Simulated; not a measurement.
Density of states of HfGeS (P4/nmm, a = 3.636 Å, b = 3.636 Å, c = 7.993 Å, α = 90.00°, β = 90.00°, γ = 90.00°), in states per eV and primitive cell, averaged over bins of 0.4 eV. The calculation used DFT PBE, scalar-relativistic, plane waves, PAW.

Plane waves to 420 eV, a k mesh through Γ of 10×10×6 on the computed 6-atom cell and Gaussian smearing (0.10 eV); no spin polarisation.

The cell is relaxed at this level. The states (both spins) are summed by tetrahedra on a 15×15×9 mesh at the self-consistent density. Energies are bin centres; the table starts no lower than −8 eV and ends at 6 eV, or lower where the solved bands end.

It is a metal at this level.

| E − E_F (eV) | total | Hf 5d | S 3p | Ge 4p | Ge 4s |
| --- | --- | --- | --- | --- | --- |
| -7.85 | 0.49 | 0.07 | 0.02 | 0.13 | 0.25 |
| -7.45 | 0.55 | 0.09 | 0.11 | 0.13 | 0.19 |
| -7.05 | 1.82 | 0.29 | 0.90 | 0.24 | 0.16 |
| -6.65 | 5.17 | 0.87 | 3.11 | 0.46 | 0.22 |
| -6.25 | 1.89 | 0.30 | 0.98 | 0.28 | 0.13 |
| -5.85 | 2.39 | 0.41 | 1.25 | 0.41 | 0.14 |
| -5.45 | 2.48 | 0.40 | 1.22 | 0.52 | 0.15 |
| -5.05 | 3.31 | 0.66 | 1.85 | 0.47 | 0.11 |
| -4.65 | 4.65 | 1.04 | 2.86 | 0.41 | 0.12 |
| -4.25 | 5.61 | 1.02 | 3.53 | 0.76 | 0.09 |
| -3.85 | 4.21 | 0.95 | 2.27 | 0.80 | 0.07 |
| -3.45 | 2.57 | 0.57 | 1.14 | 0.70 | 0.07 |
| -3.05 | 1.91 | 0.45 | 0.57 | 0.75 | 0.07 |
| -2.65 | 3.57 | 1.16 | 0.68 | 1.51 | 0.07 |
| -2.25 | 4.13 | 1.46 | 0.77 | 1.69 | 0.07 |
| -1.85 | 3.19 | 1.28 | 0.60 | 1.14 | 0.06 |
| -1.45 | 1.67 | 0.68 | 0.30 | 0.59 | 0.05 |
| -1.05 | 0.77 | 0.34 | 0.08 | 0.29 | 0.04 |
| -0.65 | 0.86 | 0.43 | 0.08 | 0.26 | 0.04 |
| -0.25 | 0.95 | 0.53 | 0.09 | 0.24 | 0.05 |
| 0.15 | 1.11 | 0.75 | 0.07 | 0.13 | 0.07 |
| 0.55 | 2.01 | 1.40 | 0.14 | 0.20 | 0.10 |
| 0.95 | 3.51 | 2.52 | 0.27 | 0.23 | 0.11 |
| 1.35 | 5.14 | 3.35 | 0.28 | 0.39 | 0.29 |
| 1.75 | 5.58 | 3.53 | 0.31 | 0.54 | 0.40 |
| 2.15 | 6.48 | 4.15 | 0.40 | 0.58 | 0.37 |
| 2.55 | 5.60 | 3.51 | 0.43 | 0.51 | 0.29 |
| 2.95 | 4.38 | 2.72 | 0.49 | 0.38 | 0.18 |

The columns after the total are the main Löwdin projections on the occupied valence shells of the potentials; 4 others are left out. The rest of the total lies in those, in shells that are empty in the free atom, which aren't projected, and between the atoms.

Spin-orbit coupling is left out, which matters for the bands of heavy elements.

Timing: 4 timed runs behind this (inputs of 2 to 32 atoms) took 1.4 to 94 s of wall time each, on 1 to 10 threads of Intel Xeon Platinum 8259CL (Skylake/Cascade Lake), where recorded. Of these: PBE single point, 94 s on one thread. Some hosts were shared, so the times are rough. The program was a development build.
